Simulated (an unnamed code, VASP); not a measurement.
## Cross-check of KI (Fm-3m) between VASP and the unnamed code

One calculation is typed for both programs; each brings its own data sets. How far apart do they land? The cell is taken from a series of runs on this material, whose earlier steps may have relaxed, scaled, displaced or heated it; both programs get it as it stands.

Calculated with the unnamed code; plane waves, with VASP 6.6.1 beside it; HSE06.

## (1) Starting point

It takes space group Fm-3m (No. 225, cubic). The conventional cell has a = 7.004 Å, b = 7.004 Å, c = 7.004 Å, α = 90.00°, β = 90.00°, γ = 90.00°. Nearest to K lie 6 I at 3.50 Å. I has 6 K at 3.50 Å nearest. Farther neighbours and most contacts between anions are not listed.

## (2) VASP: single point, HSE06

A single point takes one fixed geometry, so differences don't come from the geometry; what else differs is listed under the comparison.

Lines of VASP's logs that name or quote its potential files are left out.

The run reads the wave functions of an earlier VASP run, which isn't shown here.

INCAR reads:

```
SYSTEM = KI
PREC = Accurate
ENCUT = 400
EDIFF = 1E-06
NELM = 100
ISMEAR = -1
SIGMA = 0.01
LREAL = .FALSE.
ALGO = Normal
LHFCALC = .TRUE.
AEXX = 0.25
GGA = PE
HFSCREEN = 0.208
LASPH = .TRUE.
NBANDS = 14
PRECFOCK = Fast
LORBIT = 11
LWAVE = .FALSE.
LCHARG = .FALSE.
KPAR = 8
ISIF = 2
```

POSCAR reads:

```
KI
1.0
    0.0000000000      3.5018626087      3.5018626087
    3.5018626087      0.0000000000      3.5018626087
    3.5018626087      3.5018626087      0.0000000000
K I
1 1
Direct
    0.0000000000      0.0000000000      0.0000000000
    0.5000000000      0.5000000000      0.5000000000
```

KPOINTS reads:

```
Automatic mesh
0
Gamma
5 5 5
0 0 0
```

Potentials, in the order of the species: K_sv and I (PBE family, release 64).

Command:

```
mpirun -np 8 vasp_std
```

Numbers of over 12 decimals in the logs are rounded to 6 here.

Log:

```text
[banner, memory and clock lines left out]
running    8 mpi-ranks, on    1 nodes
 distrk:  each k-point on    1 cores,    8 groups
 distr:  one band on    1 cores,    1 groups

 POSCAR found type information on POSCAR K I
 POSCAR found :  2 types and       2 ions
|                                                                             |
|           W    W    AA    RRRRR   N    N  II  N    N   GGGG   !!!           |
|           W    W   A  A   R    R  NN   N  II  NN   N  G    G  !!!           |
|           W    W  A    A  R    R  N N  N  II  N N  N  G       !!!           |
|           W WW W  AAAAAA  RRRRR   N  N N  II  N  N N  G  GGG   !            |
|           WW  WW  A    A  R   R   N   NN  II  N   NN  G    G                |
|           W    W  A    A  R    R  N    N  II  N    N   GGGG   !!!           |
|                                                                             |
|     For optimal performance we recommend to set                             |
|       NCORE = 2 up to number-of-cores-per-socket                            |
|     NCORE specifies how many cores store one orbital (NPAR=cpu/NCORE).      |
|     This setting can greatly improve the performance of VASP for DFT.       |
|     The default, NCORE=1 might be grossly inefficient on modern             |
|     multi-core architectures or massively parallel machines. Do your        |
|     Unfortunately you need to use the default for GW and RPA                |
|     calculations (for HF NCORE is supported but not extensively tested      |
|     yet).                                                                   |
|                                                                             |

 LDA part: xc-table for (Slater+PW92), standard interpolation
 found WAVECAR, reading the header
 POSCAR, INCAR and KPOINTS ok, starting setup
 FFT: planning ... GRIDC
 FFT: planning ... GRID_SOFT
 FFT: planning ... GRID
 reading WAVECAR
 the WAVECAR file was read successfully
 initial charge from wavefunction
 entering main loop
       N       E                     dE             d eps       ncg     rms          rms(c)
DAV:   1    -0.638924159741E+01   -0.63892E+01   -0.32402E-01   292   0.467E+00    0.373E+00
DAV:   2    -0.639159040402E+01   -0.23488E-02   -0.80967E-03   358   0.612E-01    0.233E+00
DAV:   3    -0.639117077982E+01    0.41962E-03   -0.36944E-04   384   0.159E-01    0.137E+00
DAV:   4    -0.639099448316E+01    0.17630E-03   -0.80235E-05   382   0.724E-02    0.798E-01
DAV:   5    -0.639093678349E+01    0.57700E-04   -0.27608E-05   350   0.382E-02    0.463E-01
DAV:   6    -0.639091821389E+01    0.18570E-04   -0.10780E-05   370   0.214E-02    0.268E-01
DAV:   7    -0.639091328703E+01    0.49269E-05   -0.33804E-06   348   0.121E-02    0.156E-01
DAV:   8    -0.639091180483E+01    0.14822E-05   -0.14606E-06   322   0.779E-03    0.897E-02
DAV:   9    -0.639091156863E+01    0.23619E-06   -0.51988E-07   218   0.510E-03
   1 F= -.63909116E+01 E0= -.63909116E+01  d E =-.167109E-10
```

Hardware: 8 MPI ranks of Intel Xeon 6975P-C (Granite Rapids), shared host.

Parts of OUTCAR (step 2):

```text
ion  position               nearest neighbor table
   1  0.000  0.000  0.000-   2 3.50   2 3.50   2 3.50   2 3.50   2 3.50   2 3.50
   2  0.500  0.500  0.500-   1 3.50   1 3.50   1 3.50   1 3.50   1 3.50   1 3.50

  LATTYP: Found a face centered cubic cell.
 ALAT       =     7.0037252174

 Subroutine GETGRP returns: Found 48 space group operations
 (whereof 48 operations were pure point group operations)

The static configuration has the point symmetry O_h .

 Found     10 irreducible k-points:

   k-points           NKPTS =     10   k-points in BZ     NKDIM =    125   number of bands    NBANDS=     14

   dimension x,y,z NGX =    32 NGY =   32 NGZ =   32
   dimension x,y,z NGXF=    64 NGYF=   64 NGZF=   64

   ENCUT  =  400.0 eV  29.40 Ry    5.42 a.u.   8.08  8.08  8.08*2*pi/ulx,y,z

   NELECT =      16.0000    total number of electrons

 k-points in reciprocal lattice and weights: Automatic mesh
   0.00000000  0.00000000  0.00000000       0.008
   0.20000000  0.00000000  0.00000000       0.064
   0.40000000  0.00000000  0.00000000       0.064
   0.20000000  0.20000000  0.00000000       0.048
   0.40000000  0.20000000  0.00000000       0.192
  -0.40000000  0.20000000  0.00000000       0.192
  -0.20000000  0.20000000  0.00000000       0.096
   0.40000000  0.40000000  0.00000000       0.048
  -0.40000000  0.40000000  0.00000000       0.096
  -0.40000000  0.40000000  0.20000000       0.192

  exchange ACFDT corr.  =         0.00000000  see jH, gK, PRB 81, 115126

 average (electrostatic) potential at core
       1 -31.2619       2 -90.4196

 E-fermi :  -0.8037

 k-point     1 :       0.0000    0.0000    0.0000
  band No.  band energies     occupation
    ...
      4     -13.9222      2.00000
      5     -12.4424      2.00000
      6      -1.0060      2.00000
      7      -1.0060      2.00000
      8      -1.0060      2.00000
      9       4.0148      0.00000
     10       6.6289      0.00000
     11       6.6289      0.00000
     12       6.6289      0.00000
     13       7.4830      0.00000
    ...

 k-point     2 :       0.2000    0.0000    0.0000
  band No.  band energies     occupation
    ...
      4     -13.9226      2.00000
      5     -12.3132      2.00000
      6      -1.6043      2.00000
      7      -1.1421      2.00000
      8      -1.1421      2.00000
      9       4.8631      0.00000
     10       6.5481      0.00000
     11       7.0714      0.00000
     12       7.0714      0.00000
     13       7.9675      0.00000
    ...

 k-point     3 :       0.4000    0.0000    0.0000
  band No.  band energies     occupation
    ...
      4     -13.9232      2.00000
      5     -12.1182      2.00000
      6      -2.3522      2.00000
      7      -1.3449      2.00000
      8      -1.3449      2.00000
      9       5.4714      0.00000
     10       7.6889      0.00000
     11       8.0156      0.00000
     12       8.0156      0.00000
     13       9.0551      0.00000
    ...

  Total        0.4255844      0.4255844      0.4255844      0.0000000     -0.0000000     -0.0000000
  in kB        7.9390572      7.9390572      7.9390572      0.0000000     -0.0000000     -0.0000000
  external PRESSURE =       7.9390572 kB  Pullay stress =       0.0000000 kB

  energy-cutoff  :      400.00
  volume of cell :       85.89
      direct lattice vectors                 reciprocal lattice vectors
     0.000000000  3.501862609  3.501862609    -0.142781158  0.142781158  0.142781158
     3.501862609  0.000000000  3.501862609     0.142781158 -0.142781158  0.142781158
     3.501862609  3.501862609  0.000000000     0.142781158  0.142781158 -0.142781158

 POSITION                                       TOTAL-FORCE (eV/Angst)
 -----------------------------------------------------------------------------------
      0.00000      0.00000      0.00000         0.000000      0.000000      0.000000
      3.50186      3.50186      3.50186        -0.000000     -0.000000     -0.000000
 -----------------------------------------------------------------------------------
    total drift:                               -0.000001     -0.000001      0.000003

  FREE ENERGIE OF THE ION-ELECTRON SYSTEM (eV)
  ---------------------------------------------------
  free  energy   TOTEN  =        -6.3909115686 eV

  energy  without entropy=       -6.3909115686  energy(sigma->0) =       -6.39091157

 total charge
# of ion       s       p       d       tot
------------------------------------------
    1        1.959   5.621   0.020   7.599
    2        1.491   2.945   0.001   4.437
--------------------------------------------------
tot          3.450   8.566   0.021  12.036

[... 3 further parts left out ...]
```

The k-mesh is coarse for exact exchange; levels may shift by about 0.1 eV on a finer one.

## (3) the unnamed code: single point, HSE06

The unnamed code runs on its PAW soft_1 files.

The same cell, functional, mesh and smearing now go to the unnamed code.

input.yaml reads:

```yaml
crystal:
  lattice:
    - [0.0, 3.5018626087, 3.5018626087]
    - [3.5018626087, 0.0, 3.5018626087]
    - [3.5018626087, 3.5018626087, 0.0]
  atoms:
    - { symbol: K, position: [0.0, 0.0, 0.0] }
    - { symbol: I, position: [0.5, 0.5, 0.5] }
basis:
  ecutwfc: 420
  xc_grid: 2
hamiltonian:
  xc: hse06
  pseudopotentials: { kind: paw, paw: { folder: soft_1 } }
kpoints:
  mp_grid: { grid: [5, 5, 5] }
scf:
  occupations: { method: fermi_dirac, width: 0.01 }
  max_iter: 150
output:
  forces: true
  stress: true
checkpoint:
  write: "../hse06.run"
  compress: false
  write_wavefunctions: false
  write_every: 100000
```

Command:

```
dft run input.yaml --threads 4 --pin off --max-ram 15073MiB --backend cpu --events-out ev --progress --plain --runs-dir out
```

Log:

```text
Warning: output.stress: scf.convergence.dr2_threshold = 1e-7 eV (the SCF's general default) is looser than the 2e-10 eV advised for a printed stress (1e-10 eV for each atom of the cell: 2). What an SCF threshold leaves in a stress goes as its square root, and in the free energy as the threshold itself, and one threshold admits the most on a small cell: [figures from the program's tests cut] Set scf.convergence.dr2_threshold to 2e-10 eV or tighter. The threshold is an SCF's pass mark: one that does not reach it within its budget of iterations ends unconverged, or closes short of it on a stop that the run arms, and scf.convergence.dr2_threshold's page says what that costs each kind of run
Warning: output.stress: scf.exx.energy_threshold = 1e-6 eV is looser than the 2e-8 eV advised for a stress under a hybrid functional (1e-8 eV for each atom of the cell: 2). Every SCF of the exchange loop can meet its threshold on dr2 while the loop round them stops early: no threshold on dr2 bounds what that leaves in the stress. Set scf.exx.energy_threshold to 2e-8 eV or tighter. The threshold is the loop's pass mark: a loop that does not reach it within its budget of cycles ends unconverged, and scf.exx.energy_threshold's page has the law
Engine: dft, aarch64-unknown-linux-gnu
Pseudopotentials: kind: paw
Pseudopotential: K, paw, valence charge 9, recommended cutoff 420 eV (normal), soft_1/K.paw
Pseudopotential: I, paw, valence charge 17, recommended cutoff 420 eV (normal), soft_1/I.paw
Functional definition: HSE06
  parameter a = 0.25
  parameter omega = 0.11/bohr
  exchange = pbe_x - a*pbe_x_sr(omega) + a*exact_x_sr(omega)
  correlation = pbe_c
Crystal: 2 atoms, lattice volume = 85.887 Å³
Basis set: ecut = 420 eV, 1687 PW (Γ), exchange–correlation on 72×72×72 points (8 copies of the dense FFT grid, shifted against one another)
Bands: 17, of which v1, the nominal top of the filled ones, is band 13 counted from 1 (12 counted from 0)
Symmetry: 48 space group operations
Space group: Fm-3m (ITA 225), of the structure as read, at distance tolerance 4.4e-5 Å
k-points: 10 of 125
Non-local potential: K, projectors of the file, l = 0: 3, l = 1: 2, l = 2: 2
Non-local potential: I, projectors of the file, l = 0: 2, l = 1: 2, l = 2: 2, l = 3: 1
PAW form: soft (Blöchl's): semilocal exchange-correlation on the pseudo side does not see the compensation charge
PAW frozen core: K, regenerated for the run's functional, and the local potential with it (the file was generated under x = pbe(κ = 0.804, μ = 0.219515), c = pbe(β = 0.066725))
PAW frozen core: I, regenerated for the run's functional, and the local potential with it (the file was generated under x = pbe(κ = 0.804, μ = 0.219515), c = pbe(β = 0.066725))
PAW one-centre angular grid: K, 110 points (default); XC on 64 Gauss nodes
PAW one-centre angular grid: I, 590 points (default); XC on 96 Gauss nodes
Initial density: superposition of atomic densities (chi_scale 0.1, normalization cell, long waves kept (reshape's long-wave potential 0.00 eV rms))
Initial wavefunctions: pseudopotential atomic-orbital guess
Functional: x = pbe(κ = 0.804, μ = 0.219515), c = pbe(β = 0.066725), warm-up for x = pbe(κ = 0.804, μ = 0.219515) + 0.25 (exact − pbe) at short range (hse, ω = 0.207870 Å⁻¹), c = pbe(β = 0.066725); HSE06 as pw.x's `hse` composes it (authors' and Libxc's form: `xc: wpbeh`)
SCF iter   1: F=—  HF=-9054.983169 eV  |F-HF|=—  |Δ(HF+E_count)|=         —  Δρ=4.06e-2  dr2=2.79e0  ethr=1.00e-1  ⟨swp⟩=7.8  Hψ=546  notcnv=0
preconditioner: auto → none  [insulator: Δε(μ)=2.680 eV  Ē_g=8.619 eV  σ=0.010 eV  W_gap=1.00  n_scr=14 (ndim 8)  ℏωp=11.3 eV  f_vac=0.015  D(μ)=0.00/eV (n_scr^D=0)]
iter 2 solved again at ethr=4.30e-4 eV; its pass at ethr=1.07e-2 eV (dr2=1.12e-1 eV) is discarded
SCF iter   2: F=—  HF=-9053.782453 eV  |F-HF|=—  |Δ(HF+E_count)|=    1.20e0  Δρ=9.30e-3  dr2=1.12e-1  ethr=4.30e-4  ⟨swp⟩=4.6  Hψ=940  notcnv=0  defer=12
SCF iter   3: F=—  HF=-9053.774663 eV  |F-HF|=—  |Δ(HF+E_count)|=   7.79e-3  Δρ=4.51e-3  dr2=1.59e-2  ethr=4.30e-4  ⟨swp⟩=4.1  Hψ=410  notcnv=0  defer=9
SCF iter   4: F=-9053.785250 eV  HF=-9053.784618 eV  |F-HF|=6.33e-4  |Δ(HF+E_count)|=   9.95e-3  Δρ=1.02e-3  dr2=8.88e-4  ethr=6.11e-5  ⟨swp⟩=5.1  Hψ=449  notcnv=0  defer=12
SCF 1 stopped early in 4 iterations: F = -9053.785250 eV  dr2 = 8.88e-4
  greatest PAW one-centre occupation: 0.999 electrons in one spin orbital (limit 2), on the I atom at site 1 (counted from 0), in its partial waves of l = 2
Initial density: handed on by an earlier stage of this run
Initial wavefunctions: those handed on with the density
Functional: x = pbe(κ = 0.804, μ = 0.219515) + 0.25 (exact − pbe) at short range (hse, ω = 0.207870 Å⁻¹), c = pbe(β = 0.066725); HSE06 as pw.x's `hse` composes it (authors' and Libxc's form: `xc: wpbeh`)
Exchange kernel: α = 0.2500, screened, ω = 0.2079 Å⁻¹, Wigner–Seitz truncation, v(0) = 1046.7457 eV·Å³, q-mesh 5×5×5, nearest image of the exchange supercell L = 24.76 Å, pair-density grid 18×18×18, without the augmentation charges, whose exchange is taken in its separable form by FFT convolution over the k-point mesh (sized by the pseudopotential files, 30×30×30 at the most), smooth part of the exact exchange by density-matrix convolution
Frozen-core exchange: fock
SCF iter   1: F=—  HF=-9059.519093 eV  |F-HF|=—  |Δ(HF+E_count)|=         —  Δρ=2.24e-3  dr2=5.33e-3  ethr=3.41e-5  ⟨swp⟩=7.3  Hψ=728  notcnv=0
preconditioner: auto → none  [insulator: Δε(μ)=5.009 eV  Ē_g=15.459 eV  σ=0.010 eV  W_gap=1.00  n_scr=14 (ndim 8)  ℏωp=15.0 eV  f_vac=0.113  D(μ)=0.00/eV (n_scr^D=0)]
SCF iter   2: F=—  HF=-9059.518938 eV  |F-HF|=—  |Δ(HF+E_count)|=   1.55e-4  Δρ=8.29e-4  dr2=6.90e-4  ethr=1.86e-5  ⟨swp⟩=3.5  Hψ=420  notcnv=0
SCF iter   3: F=—  HF=-9059.521422 eV  |F-HF|=—  |Δ(HF+E_count)|=   2.48e-3  Δρ=1.82e-4  dr2=2.86e-5  ethr=1.91e-6  ⟨swp⟩=5.4  Hψ=530  notcnv=0  defer=5
SCF iter   4: F=—  HF=-9059.521424 eV  |F-HF|=—  |Δ(HF+E_count)|=   1.30e-6  Δρ=4.19e-5  dr2=3.78e-6  ethr=8.63e-8  ⟨swp⟩=2.7  Hψ=316  notcnv=0  defer=1
SCF iter   5: F=-9059.521451 eV  HF=-9059.521452 eV  |F-HF|=8.96e-7  |Δ(HF+E_count)|=   2.83e-5  Δρ=1.85e-5  dr2=2.57e-7  ethr=5.08e-9  ⟨swp⟩=5.2  Hψ=563  notcnv=0  defer=2
SCF 2 stopped early in 5 iterations: F = -9059.521451 eV  dr2 = 2.57e-7
hybrid outer 1: dexx = +2.621e-3 eV, tail = 4.27e-6 eV
Exchange kernel: α = 0.2500, screened, ω = 0.2079 Å⁻¹, Wigner–Seitz truncation, v(0) = 1046.7457 eV·Å³, q-mesh 5×5×5, nearest image of the exchange supercell L = 24.76 Å, pair-density grid 18×18×18, without the augmentation charges, whose exchange is taken in its separable form by FFT convolution over the k-point mesh (sized by the pseudopotential files, 30×30×30 at the most), smooth part of the exact exchange by density-matrix convolution
Frozen-core exchange: fock
SCF iter   1: F=—  HF=-9059.521461 eV  |F-HF|=—  |Δ(HF+E_count)|=         —  Δρ=2.26e-5  dr2=2.34e-7  ethr=8.20e-8  ⟨swp⟩=8.5  Hψ=519  notcnv=0
preconditioner: auto → none  [insulator: Δε(μ)=5.034 eV  Ē_g=15.476 eV  σ=0.010 eV  W_gap=1.00  n_scr=14 (ndim 8)  ℏωp=15.0 eV  f_vac=0.139  D(μ)=0.00/eV (n_scr^D=0)]
SCF iter   2: F=—  HF=-9059.521461 eV  |F-HF|=—  |Δ(HF+E_count)|=   7.74e-8  Δρ=8.98e-6  dr2=1.76e-8  ethr=8.32e-10  ⟨swp⟩=3.0  Hψ=354  notcnv=0
SCF iter   3: F=-9059.521461 eV  HF=-9059.521461 eV  |F-HF|=1.22e-9  |Δ(HF+E_count)|=   2.57e-9  Δρ=1.12e-6  dr2=4.04e-9  ethr=5.76e-11  ⟨swp⟩=3.2  Hψ=387  notcnv=0
SCF 3 converged in 3 iterations: F = -9059.521461 eV  dr2 = 4.04e-9
  Residual-converged pass: ⟨swp⟩=3.0  Hψ=391  notcnv=0  max |occ|·‖R‖ = 2.4e-6 eV (tolerance 2.4e-6 eV)  dr2=4.16e-9  dr2_onsite=1.80e-10  max |Δocc| = 0.0e0
hybrid outer 2: dexx = +5.442e-8 eV, tail = 1.18e-8 eV, Δε = 1.25e-3 eV (about 7.46e-5 eV left of the loop's levels)
hybrid SCF converged: 2 outer / 8 inner (+4 warm-up), last move |dexx| = 5.44e-8 eV, tail = 1.18e-8 eV
Stability not checked: this state was not tested for a lower state beside it, because the functional holds exact exchange (a hybrid, or Hartree-Fock), whose exchange loop this test does not read (fock_operator; see scf.lower_state_search)
Free energy (F): -9059.521461 eV
Frozen-core exchange: fock
Harris-Foulkes:  -9059.521461 eV  (|F-HF|=1.22e-9)
Internal energy: -9059.521461 eV  (E = F + TS)
E sigma→0 (E₀):  -9059.521461 eV
Fermi energy:    4.320890 eV
--- Per-component energies (eV) ---
  E_band       = -568.765159
  E_kinetic    = 414.631466
  E_local      = -2975.916924  (includes V_loc(G=0)·N_el)
  E_nonlocal   = 126.974127
  E_hartree    = 1278.280900
  E_xc         = -195.880749
  E_vxc        = -220.796864  (∫ρ·V_xc dr)
  E_exx        = -74.356945  (= α·E_x^exact, valence–valence)
  E_paw        = -5546.060912  (= ΣΔE_a)
  E_vpaw       = -321.504154  (= ΣTr[D̂ρ^β])
  E_aug_tail   = -0.002522  (compensation charges beyond the density's cutoff)
  E_ewald      = -2086.691266
  E_core_change = -0.498634  (= ΣΔE_core)
  E_smearing   = -0.000000  (= −TS)
  E_closure    = -0.000001  (closes the sum)
  Σ components = -9059.521461   (vs F -9059.521461, Δ=-1.82e-12)
--- Forces (eV/Å), atoms counted from 1 ---
  atom   1  K     -0.00000000     0.00000000    -0.00000000
  atom   2  I      0.00000000    -0.00000000     0.00000000
  max |Σ_I F_I| component: 5.92e-31 eV/Å
--- Stress (GPa, compression-positive) ---
        0.763917       0.000000       0.000000
       -0.000000       0.763917       0.000000
       -0.000000      -0.000000       0.763917
  P = ⅓ Tr σ = 0.7639 GPa (7.639 kbar)
--- Band table (eV; the first three rows and the last of 10) ---
  k-point 0: bands = [... 9 lower, -9.6300, 1.7985, 1.7985, 1.7985, 6.8323]
  k-point 1: bands = [... 9 lower, -9.4991, 1.1998, 1.6616, 1.6616, 7.6785]
  k-point 2: bands = [... 9 lower, -9.3018, 0.4507, 1.4577, 1.4577, 8.2800]
  k-point 9: bands = [... 9 lower, -9.3627, 0.7659, 1.1397, 1.2741, 8.8794]
  guard bands above this table: 3 of the run's 17 bands. The solve was not asked for them (output.publish_guard_bands: true or output.eigenvalues: true publishes all)
```

Wall time 12 s (4 threads of Arm Neoverse V1, shared host); peak memory 1.5 GiB.

The run ends at a pressure of 0.76 GPa.

## (4) Comparison

Known differences besides the potentials themselves: exact exchange at q = 0 is treated differently, which shows on coarse meshes; VASP keeps PBE cores, the unnamed code makes them for the functional; the data sets hold 26 valence electrons in the unnamed code (on its PAW soft_1 files) and 16 in VASP; the cutoff is 420 eV in the unnamed code and 400 eV in VASP; VASP takes a coarser grid for exact exchange (PRECFOCK = Fast). Total energies have different zeros and are not compared.

The two programs side by side:

| quantity | unnamed code | VASP | difference |
| --- | --- | --- | --- |
| pressure (GPa) | 0.76 | 0.79 | -0.03 |
| gap on the k mesh (eV) | 5.034 | 5.021 | +0.013 |

A gap on the mesh is an upper bound, since the band edges may lie between its points.

## (5) What came out

```yaml
difference_in_gap_on_the_k_mesh_single_point_hse06: 0.013 eV
```

In words: The difference in gap on the k mesh is 0.013 eV (single point, HSE06), within the 0.08 eV picked in this series as the mark of a large difference. The data sets hold unlike numbers of valence electrons (26 in the unnamed code and 16 in VASP), so part of the differences may come from the potentials. Such differences can come from data sets, numerical settings and the points named under the comparisons, not from the functional's error against experiment.

[Lines on the potential files, build, host, timing and source positions are cut from VASP's logs without a mark.]

[Logs are printed without paths, hosts, clocks, repeated set-up lines and the standing remarks that a program may print on its own settings, such as how far it seeks lower states.]

[Hosts, paths, dates, database ids (printed as entryN), source tags and the programs' standing remarks are cut or masked in the printed files.]

[VASP runs that did not converge can be left out without a line of their own.]
